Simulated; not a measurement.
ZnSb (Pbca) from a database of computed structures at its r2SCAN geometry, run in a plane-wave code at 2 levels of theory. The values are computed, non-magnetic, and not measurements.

The PBE+SOC input:
```yaml
crystal:
  lattice:
    - [6.223592815, 0.0, 0.0]
    - [0.0, 7.7261412279, 0.0]
    - [0.0, 0.0, 8.1382044953]
  atoms:
    - { symbol: Zn, position: [0.4633218034, 0.104078079, 0.8731892843] }
    - { symbol: Zn, position: [0.9633218034, 0.395921921, 0.1268107157] }
    - { symbol: Zn, position: [0.5366781966, 0.604078079, 0.6268107157] }
    - { symbol: Zn, position: [0.0366781966, 0.895921921, 0.3731892843] }
    - { symbol: Zn, position: [0.5366781966, 0.895921921, 0.1268107157] }
    - { symbol: Zn, position: [0.0366781966, 0.604078079, 0.8731892843] }
    - { symbol: Zn, position: [0.4633218034, 0.395921921, 0.3731892843] }
    - { symbol: Zn, position: [0.9633218034, 0.104078079, 0.6268107157] }
    - { symbol: Sb, position: [0.1414647539, 0.0832341384, 0.1086098111] }
    - { symbol: Sb, position: [0.6414647539, 0.4167658616, 0.8913901889] }
    - { symbol: Sb, position: [0.8585352461, 0.5832341384, 0.3913901889] }
    - { symbol: Sb, position: [0.3585352461, 0.9167658616, 0.6086098111] }
    - { symbol: Sb, position: [0.8585352461, 0.9167658616, 0.8913901889] }
    - { symbol: Sb, position: [0.3585352461, 0.5832341384, 0.1086098111] }
    - { symbol: Sb, position: [0.1414647539, 0.4167658616, 0.6086098111] }
    - { symbol: Sb, position: [0.6414647539, 0.0832341384, 0.3913901889] }
kpoints:
  mp_grid: { grid: [4, 4, 4] }
  band_path:
    path:
      - [0.0, 0.0, 0.0]
      - [0.5, 0.0, 0.0]
      - [0.5, 0.5, 0.0]
      - [0.0, 0.5, 0.0]
      - [0.0, 0.0, 0.5]
      - [0.5, 0.0, 0.5]
      - [0.5, 0.5, 0.5]
      - [0.0, 0.5, 0.5]
      - [0.427083, 0.0, 0.0]
      - [0.0, 0.0, 0.382812]
      - [0.45, 0.0, 0.0]
    npoints: 1
hamiltonian:
  xc: pbe
scf:
  occupations: { method: fermi_dirac, width: 0.02 }
  n_extra_bands: 16
magnetization:
  noncollinear: true
  spin_orbit: true
output:
  forces: true
  stress: true
  eigenvalues: true
```

Main results, then, where recorded, the levels near the gap in eV from the Fermi energy (columns number the bands from 0), one row a point of the path (Γ, X, S, Y, Z, U, R, T, Γ–X (0.85), Γ–Z (0.77), Γ–X (0.90)):
```
Crystal: 16 atoms, lattice volume = 391.320 Å³
Symmetry: 8 space group operations + 8 with time reversal
Magnetic group: BNS 61.434 (UNI 532)
```
```
Basis set: ecut = 420 eV, 7643 PW (Γ)
k-points: 27 of 64
SCF 1 converged in 10 iterations: F = -78448.367506 eV  dr2 = 2.62e-8
Free energy (F): -78448.367506 eV
Fermi energy:    9.325593 eV
--- Forces (eV/Å), atoms counted from 1 ---
  atom   1  Zn    -0.04283      0.04384    -0.03480
  atom   2  Zn    -0.04283    -0.04384      0.03480
  atom   3  Zn      0.04283      0.04384      0.03480
  atom   4  Zn      0.04283    -0.04384    -0.03480
  atom   5  Zn      0.04283    -0.04384      0.03480
  atom   6  Zn      0.04283      0.04384    -0.03480
  atom   7  Zn    -0.04283    -0.04384    -0.03480
  atom   8  Zn    -0.04283      0.04384      0.03480
  atom   9  Sb      0.06202      0.08492      0.09255
  atom  10  Sb      0.06202    -0.08492    -0.09255
  atom  11  Sb    -0.06202      0.08492    -0.09255
  atom  12  Sb    -0.06202    -0.08492      0.09255
  atom  13  Sb    -0.06202    -0.08492    -0.09255
  atom  14  Sb    -0.06202      0.08492      0.09255
  atom  15  Sb      0.06202    -0.08492      0.09255
  atom  16  Sb      0.06202      0.08492    -0.09255
--- Stress (GPa, compression-positive) ---
        1.674750       0.000000       0.000000
        0.000000       1.822234       0.000000
        0.000000       0.000000       1.775816
  P = ⅓ Tr σ = 1.7576 GPa (17.576 kbar)
```

PBE+SOC gives an indirect gap of 0.03 eV, from Γ–X (0.85 of the way from Γ) to Γ–Z (0.77 of the way from Γ); the least direct gap is 0.34 eV at Γ–X (0.90 of the way from Γ). (With 0.02 eV of smearing so small a gap leaves both edges partly filled, and it could close between the points sampled.)

r2SCAN. Against the first input these blocks differ (the band path and keys that only write files left aside):
```yaml
hamiltonian:
  xc: r2scan
scf:
  occupations: { method: fermi_dirac, width: 0.02 }
  n_extra_bands: 8
```
(magnetization left out)

```
Basis set: ecut = 500 eV, 9935 PW (Γ)
k-points: 27 of 64
SCF 1 converged in 8 iterations: F = -78599.502208 eV  dr2 = 6.16e-8
Free energy (F): -78599.502208 eV
Fermi energy:    9.278491 eV
--- Forces (eV/Å), atoms counted from 1 ---
  atom   1  Zn    -0.00003    -0.00044      0.00044
  atom   2  Zn    -0.00003      0.00044    -0.00044
  atom   3  Zn      0.00003    -0.00044    -0.00044
  atom   4  Zn      0.00003      0.00044      0.00044
  atom   5  Zn      0.00003      0.00044    -0.00044
  atom   6  Zn      0.00003    -0.00044      0.00044
  atom   7  Zn    -0.00003      0.00044      0.00044
  atom   8  Zn    -0.00003    -0.00044    -0.00044
  atom   9  Sb      0.00020      0.00278    -0.00093
  atom  10  Sb      0.00020    -0.00278      0.00093
  atom  11  Sb    -0.00020      0.00278      0.00093
  atom  12  Sb    -0.00020    -0.00278    -0.00093
  atom  13  Sb    -0.00020    -0.00278      0.00093
  atom  14  Sb    -0.00020      0.00278    -0.00093
  atom  15  Sb      0.00020    -0.00278    -0.00093
  atom  16  Sb      0.00020      0.00278      0.00093
--- Stress (GPa, compression-positive) ---
       -0.041907       0.000000       0.000000
        0.000000       0.030878       0.000000
        0.000000       0.000000       0.004493
  P = ⅓ Tr σ = -0.0022 GPa (-0.022 kbar)
```
```tsv
band_103	band_104	band_105	band_106	band_107	band_108	band_109	band_110
-2.004	-1.821	-1.378	-1.163	-1.076	0.530	1.148	1.375
-1.409	-0.817	-0.817	-0.312	-0.312	0.407	0.407	1.360
-1.864	-1.025	-1.025	-1.025	-1.025	0.933	0.933	0.933
-2.411	-1.790	-1.790	-1.413	-1.413	0.364	0.364	1.726
-1.877	-1.856	-1.856	-0.920	-0.920	0.407	0.407	0.482
-1.811	-1.216	-1.216	-1.216	-1.216	1.101	1.101	1.101
-2.622	-1.400	-1.400	-1.400	-1.400	0.625	0.625	0.625
-1.820	-1.454	-1.454	-1.454	-1.454	0.582	0.582	0.582
-1.457	-0.849	-0.809	-0.566	-0.213	0.540	0.568	1.224
-2.288	-1.624	-1.577	-0.984	-0.909	0.141	0.416	0.742
-1.443	-0.836	-0.810	-0.473	-0.222	0.458	0.501	1.296
```

r2SCAN gives an indirect gap of 0.35 eV, from Γ–X (0.85 of the way from Γ) to Γ–Z (0.77 of the way from Γ); the least direct gap is 0.68 eV at Γ–X (0.90 of the way from Γ). The mean stress is close to zero (0.00 GPa).

Totals of different functionals, or with and without spin-orbit coupling, can't be compared.

Only the levels marked +SOC include spin-orbit coupling.

Small gaps with spin-orbit coupling can be splittings of inverted bands, not the fundamental gap; semilocal functionals often invert bands that the real crystal keeps in order.

Cost: 5 timed runs behind this (inputs of 16 atoms) took 17 to 42 s of wall time each (median 23 s), on one NVIDIA H100 GPU, with 2 threads of AMD EPYC 7R13 (Zen 3). Among them: PBE band structure, 17 s; r2SCAN single point, 19 s; PBE relaxation, 34 s; r2SCAN relaxation, 42 s. Each time covers all that its run computed. The hosts were shared, and the program was a development build.
